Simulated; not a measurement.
# CuPt (R-3m): notebook

The runs below take CuPt through relaxation of cell and atoms, with PBEsol+D4, RPBE+D3(BJ), RPBE+D4.

Program: an electronic-structure code. These are calculated values, not measurements. Logs are shortened: lines on timing, memory, paths and dates and some standing lists are left out, and cuts for length are marked.

## (1) The structure

Symmetry: R-3m, No. 166, trigonal system. Conventional cell: a = 2.725 Å, b = 2.725 Å, c = 12.733 Å, α = 90.00°, β = 90.00°, γ = 120.00°. Pt (site symmetry -3m) has 6 Cu at 2.64 Å and 6 Pt at 2.72 Å as nearest neighbours. Cu (site symmetry -3m) is surrounded by 6 Pt at 2.64 Å and 6 Cu at 2.72 Å.

The cell comes from a database or a generator and needn't be the stable form of this composition.

## (2) Relaxation of cell and atoms, PBEsol+D4

The input, input.yaml:

```yaml
crystal:
  lattice:
    - [1.3622969706, 0.7865225227, 4.24445499]
    - [-1.3622969706, 0.7865225227, 4.24445499]
    - [0.0, -1.5730450454, 4.24445499]
  atoms:
    - { symbol: Pt, position: [0.5, 0.5, 0.5] }
    - { symbol: Cu, position: [0.0, 0.0, 0.0] }
hamiltonian:
  xc: pbesol
  pseudopotentials: { kind: paw }
  dispersion: d4
kpoints:
  mp_grid: { grid: [11, 11, 11] }
scf:
  occupations: { method: fermi_dirac, width: 0.05 }
output:
  forces: true
  stress: true
  eigenvalues: true
relax:
  f_tol: 0.01
  max_steps: 40
  cell: { stress_tol: 0.05 }
```

Potentials or basis: built-in PAW.

Command:

```sh
$ dft run input.yaml --threads 2 --pin off --max-ram 5632MiB --backend cpu --events-out ev --progress --plain --runs-dir out
```

Output:

```text
Warning: RAYON_NUM_THREADS=2 ignored (pool sized by the plan → 2); use --threads N
basis.fft_grid_basis auto: the FFT boxes are laid along the combinations [[1, 0, -1], [0, 1, -1], [0, 0, 1]] of the cell's own vectors, 2.725, 2.725 and 4.527 Å long. The dense box has 20×20×32 points. Along the cell's own vectors, as sized, it would have 32×32×32, 2.56 times as many. Of the 12 symmetry operations that the crystal satisfies within crystal.symmetry.tolerance (time reversal apart; of a slab, those that keep its plane) the dense box along the cell's own vectors carries 12, and the one as laid loses 8 of those. basis.fft_grid_basis: typed keeps the cell's own vectors: state it where this run's energies or levels are differenced outside the engine with another run's, or held beside a run that keeps those vectors.
Engine: dft, x86_64-unknown-linux-gnu
Pseudopotentials: kind: paw
Pseudopotential: Pt, paw, valence charge 18, recommended cutoff 420 eV (normal), Pt.paw
Pseudopotential: Cu, paw, valence charge 19, recommended cutoff 420 eV (normal), Cu.paw
Functional definition: PBEsol
  exchange = pbesol_x
  correlation = pbesol_c
Crystal: 2 atoms, lattice volume = 27.287 Å³
Basis set: ecut = 420 eV, 537 PW (Γ), FFT grids on a1−a3, a2−a3, a3, exchange–correlation on 40×40×64 points (8 copies of the dense FFT grid, shifted against one another)
Bands: 23, of which v1, the nominal top of the filled ones, is band 19 counted from 1 (18 counted from 0)
Symmetry: 12 space group operations
Space group: R-3m (ITA 166), of the structure as read, at distance tolerance 3.0e-5 Å
k-points: 146 of 1331
Non-local potential: Pt, projectors of the file, l = 0: 3, l = 1: 2, l = 2: 2, l = 3: 1
Non-local potential: Cu, projectors of the file, l = 0: 3, l = 1: 2, l = 2: 3, l = 3: 1
PAW form: soft (Blöchl's): semilocal exchange-correlation on the pseudo side does not see the compensation charge
PAW frozen core: Pt, regenerated for the run's functional, and the local potential with it (the file was generated under x = pbe(κ = 0.804, μ = 0.2195149727645171), c = pbe(β = 0.06672455060314922))
PAW frozen core: Cu, regenerated for the run's functional, and the local potential with it (the file was generated under x = pbe(κ = 0.804, μ = 0.2195149727645171), c = pbe(β = 0.06672455060314922))
PAW one-centre angular grid: Pt, 590 points (default); XC on 64 Gauss nodes
PAW one-centre angular grid: Cu, 590 points (default); XC on 64 Gauss nodes
Initial density: superposition of atomic densities (neutral atoms: chi_scale 0, normalization atom), corrected by the library's trained network
Initial wavefunctions: pseudopotential atomic-orbital guess
Functional: x = pbesol(κ = 0.804, μ = 0.12345679012345678), c = pbesol(β = 0.046)
SCF iter   1: F=—  HF=-18973.651322 eV  |F-HF|=—  |Δ(HF+E_count)|=         —  Δρ=1.51e-2  dr2=3.53e-2  ethr=1.77e-3  ⟨swp⟩=5.7  Hψ=13170  notcnv=0
preconditioner: auto → Kerker (q_TF=auto, 2.870 Å⁻¹)  [metal: Δε(μ)=0.053 eV  Ē_g=10.658 eV  σ=0.050 eV  W_gap=0.25  n_scr=14 (ndim 8)  ℏωp=32.6 eV  f_vac=0.000  D(μ)=1.12/eV (n_scr^D=8)]
SCF iter   2: F=—  HF=-18973.644518 eV  |F-HF|=—  |Δ(HF+E_count)|=   6.80e-3  Δρ=3.52e-3  dr2=3.68e-3  ethr=9.53e-5  ⟨swp⟩=2.1  Hψ=6351  notcnv=0  defer=27
SCF iter   3: F=—  HF=-18973.643835 eV  |F-HF|=—  |Δ(HF+E_count)|=   6.83e-4  Δρ=2.09e-3  dr2=1.25e-3  ethr=9.94e-6  ⟨swp⟩=1.4  Hψ=3414  notcnv=0  defer=27
SCF iter   4: F=—  HF=-18973.643504 eV  |F-HF|=—  |Δ(HF+E_count)|=   3.31e-4  Δρ=4.24e-4  dr2=8.51e-5  ethr=3.38e-6  ⟨swp⟩=2.5  Hψ=4985  notcnv=0  defer=27
[... 71 lines left out ...]
SCF converged after 6 iterations
Free energy (F): -18973.666873 eV
Harris-Foulkes:  -18973.666873 eV  (|F-HF|=0.00e0)
Internal energy: -18973.657409 eV  (E = F + TS)
E sigma→0 (E₀):  -18973.662141 eV
Entropy (-TS):   -0.009464 eV (-4.732 meV/atom)
Fermi energy:    20.605255 eV
--- Per-component energies (eV) ---
  E_band       = -454.604568
  E_kinetic    = 940.164100
  E_local      = -5548.779268  (includes V_loc(G=0)·N_el)
  E_nonlocal   = 596.976098
  E_hartree    = 2360.318531
  E_xc         = -350.175496
  E_vxc        = -418.869423  (∫ρ·V_xc dr)
  E_paw        = -10944.965946  (= ΣΔE_a)
  E_vpaw       = -744.733552  (= ΣTr[D̂ρ^β])
  E_aug_tail   = 0.000431  (compensation charges beyond the density's cutoff)
  E_ewald      = -6026.919982
  E_disp       = -0.769060  (pairwise vdW)
  E_core_change = 0.493183  (= ΣΔE_core)
  E_smearing   = -0.009464  (= −TS)
  E_closure    = -0.000000  (closes the sum)
  Σ components = -18973.666873   (vs F -18973.666873, Δ=0.00e0)
--- Forces (eV/Å), atoms counted from 1 ---
  atom   1  Pt     0.00000000     0.00000000     0.00000000
  atom   2  Cu     0.00000000     0.00000000    -0.00000000
  max |Σ_I F_I| component: 6.56e-28 eV/Å
--- Stress (GPa, compression-positive) ---
        0.024364       0.000000      -0.000000
        0.000000       0.024364       0.000000
       -0.000000       0.000000       0.019538
  P = ⅓ Tr σ = 0.0228 GPa (0.228 kbar)
--- Band table (eV; the first three rows and the last of 146) ---
  k-point 0: bands = ["-91.2049", "-77.7620", "-48.7805", "-48.6940", "-48.6940", "-31.8508", "-31.7673", "-31.7673", "10.6599", "14.1939", "16.8687", "16.8687", "17.7750", "17.7750", "17.9805", "18.8959", "18.8959", "20.3874", "20.3874", "20.4627", "26.8386", "36.0246", "39.2845"]
  k-point 1: bands = ["-91.2045", "-77.7592", "-48.7801", "-48.6976", "-48.6949", "-31.8457", "-31.8078", "-31.7771", "10.9687", "14.4115", "16.7034", "17.0816", "17.6197", "17.8362", "18.0330", "18.7808", "18.9328", "19.0715", "20.2955", "22.0562", "26.9152", "36.3914", "37.8045"]
  k-point 2: bands = ["-91.2036", "-77.7520", "-48.7788", "-48.7072", "-48.6974", "-31.9158", "-31.8320", "-31.8035", "11.8311", "14.9554", "16.3779", "17.0692", "17.6086", "18.0398", "18.1109", "18.1871", "18.6958", "19.0883", "20.0494", "23.6359", "27.3107", "34.1224", "37.5480"]
  k-point 145: bands = ["-91.2045", "-77.7593", "-48.7795", "-48.6976", "-48.6949", "-31.8488", "-31.8079", "-31.7772", "12.3594", "14.1605", "16.6519", "16.8568", "17.3986", "17.7420", "18.1746", "18.2570", "18.5977", "18.7230", "19.6792", "19.9056", "33.6940", "36.3508", "36.9183"]
--- Relaxed structure (5 steps of the walk, 5 accepted, 1 SCFs on fresh bases) ---
  F+E_penalty+E_count = -18973.66687285 eV   max|allowed force component| = 3.450e-28 eV/Å   (the final SCF, on the basis selected at the relaxed cell)
  cell:  # Å, volume = 26.3495 Å³
    - [1.3463984451559046, 0.7773435047472549, 4.195986319867288]
    - [-1.3463984451559046, 0.7773435047472549, 4.195986319867288]
    - [-7.253685015503628e-18, -1.5546870094945098, 4.195986319867288]
  atoms:
    - { symbol: Pt, position: [0.49999999999999994, 0.49999999999999994, 0.49999999999999994] }
    - { symbol: Cu, position: [-5.798791702279403e-35, 3.9206517475318844e-35, -1.1941392179247548e-35] }
```

Run time: 39 s. Hardware: 2 threads of Intel Xeon at 2.50GHz (Skylake/Cascade Lake), shared host; peak memory 0.43 GiB.

What came out:

- Free energy: -18973.6669 eV
- Relaxed volume: 13.17 Å³/atom
- Relaxed cell: a = 4.475 Å, b = 4.475 Å, c = 4.475 Å, α = 35.02°, β = 35.02°, γ = 35.02°
- Space group after relaxing (to 0.05 Å): R-3m (No. 166)
- Energy gained by relaxing: 11.7 meV/atom
- Ionic steps: 6
- Pressure after relaxing: 0.0 GPa
- Band gap on the k mesh: none (metal or under the smearing width)

Step by step:
```csv
step,energy change (eV),largest force (eV/Å),volume (Å³)
1,0.0000,0.0000,27.29
2,-0.0176,0.0000,25.92
3,-0.0239,0.0000,26.39
4,-0.0239,0.0000,26.36
5,-0.0240,0.0000,26.35
6,-0.0234,0.0000,26.35
```

Final structure:
```
Pt Cu
1.0
     1.34640    0.77734    4.19599
    -1.34640    0.77734    4.19599
     0.00000   -1.55469    4.19599
Pt Cu
1 1
Direct
  0.50000 0.50000 0.50000
  0.00000 0.00000 0.00000
```

Levels at points of the mesh, in eV from the Fermi level:
| k point | band 16 | band 17 | band 18 | band 19 | band 20 | band 21 | band 22 | band 23 |
| --- | --- | --- | --- | --- | --- | --- | --- | --- |
| (0.00, 0.00, 0.00) | -1.71 | -1.71 | -0.22 | -0.22 | -0.14 | 6.23 | 15.42 | 18.68 |

Caveat: the plane-wave basis is chosen anew once the cell has moved, so the energies of steps on either side of that aren't comparable; pairwise dispersion overbinds metals, which lowers pressure and volume; the PAW data sets come from PBE, with cores solved anew for the run's functional, which leaves a small shift of forces and pressure. The run has no spin-orbit coupling, so splittings on Pt are missing.

(Continued in part 2 of 2.)
